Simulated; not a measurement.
## Permittivity against band gap in insulators

Plane-wave DFT, PBEsol, scalar-relativistic PAW potentials, cutoff 420 eV, no spin-orbit coupling; no spin polarisation. Relaxed crystals; ε∞, Born charges and zone-centre modes by linear response, the static permittivity ε0 as ε∞ plus the sum over polar modes (harmonic, 0 K, means of the diagonal; stability checked at Γ only), gaps on the k mesh. A strong mode gives over 5 % of ε0 − ε∞.

| crystal | k mesh | gap (eV) | ε∞ | largest Born charge (e) | lowest strong polar mode (cm⁻¹) |
| --- | --- | --- | --- | --- | --- |
| CaWO₄ (I4_1/a) | 6×6×6 | 4.09 | 3.93 | 4.60 | 134 |
| BN (F-43m) | 12×12×12 | 4.30 | 4.63 | 1.90 | 1047 |
| Na₂WO₄ (Fd-3m) | 4×4×4 | 4.98 | 2.87 | 3.18 | 162 |
| HfO₂ (P2_1/c) | 6×6×6 | 3.97 | 4.95 | 5.15 | 227 |
| YOF (R-3m) | 6×6×6 | 4.96 | 3.48 | 3.69 | 227 |
| AlN (F-43m) | 10×10×10 | 3.19 | 4.65 | 2.55 | 648 |

**Question.** Order these by static permittivity, and say what decides it.

**Answer.** HfO₂ (P2_1/c) 18.2, YOF (R-3m) 13.0, CaWO₄ (I4_1/a) 11.5, AlN (F-43m) 8.6, BN (F-43m) 6.9, Na₂WO₄ (Fd-3m) 6.1. The lattice part ε0 − ε∞ is a sum over polar modes of terms that go as (mode charge)²/(Mω² V), with M the moving mass and V the cell volume. Mω² is the mode's spring constant, so weak springs, large Born charges and dense packing raise it. It is largest in HfO₂ (P2_1/c) (13.2), although CaWO₄ (I4_1/a) has the lowest strong polar mode: the modes near it give only 13 % of that crystal's lattice part, and charges and cell volume count as much as frequency.

**Question.** How thick may each film be at an equivalent oxide thickness of 1 nm, and which holds back direct tunnelling best?

**Answer.** A film of permittivity κ = ε0 and thickness t has the capacitance of SiO₂ (κ = 3.9) of thickness t × 3.9/κ, so t = κ/3.9 nm: CaWO₄ (I4_1/a) 2.9 nm, BN (F-43m) 1.8 nm, Na₂WO₄ (Fd-3m) 1.6 nm, HfO₂ (P2_1/c) 4.7 nm, YOF (R-3m) 3.3 nm, AlN (F-43m) 2.2 nm. The tunnelling current falls as exp(−2t√(2m*Φ)/ħ), so at fixed capacitance the exponent goes as κ√(m*Φ). Band offsets and tunnelling masses weren't computed; with a barrier in proportion to the gap and equal masses the measure is κ√E_g: HfO₂ (P2_1/c) 36, YOF (R-3m) 29, CaWO₄ (I4_1/a) 23, AlN (F-43m) 15, BN (F-43m) 14, Na₂WO₄ (Fd-3m) 14. By it HfO₂ (P2_1/c) leads, with the highest κ too. A real choice also needs offsets of over 1 eV to both bands of the channel, stability against it, and few traps; Kohn–Sham gaps are too small and ε∞ somewhat too large, and films are often amorphous or of another phase. Compounds of Li, Na, K, Rb or Cs are ruled out in practice, since their ions drift in the gate field and shift the threshold.

Cost: about 130 core-minutes for the runs cited, on Arm Neoverse V2, Arm Neoverse V1, Intel Xeon Platinum 8581C (Emerald Rapids) and other processors (shared hosts).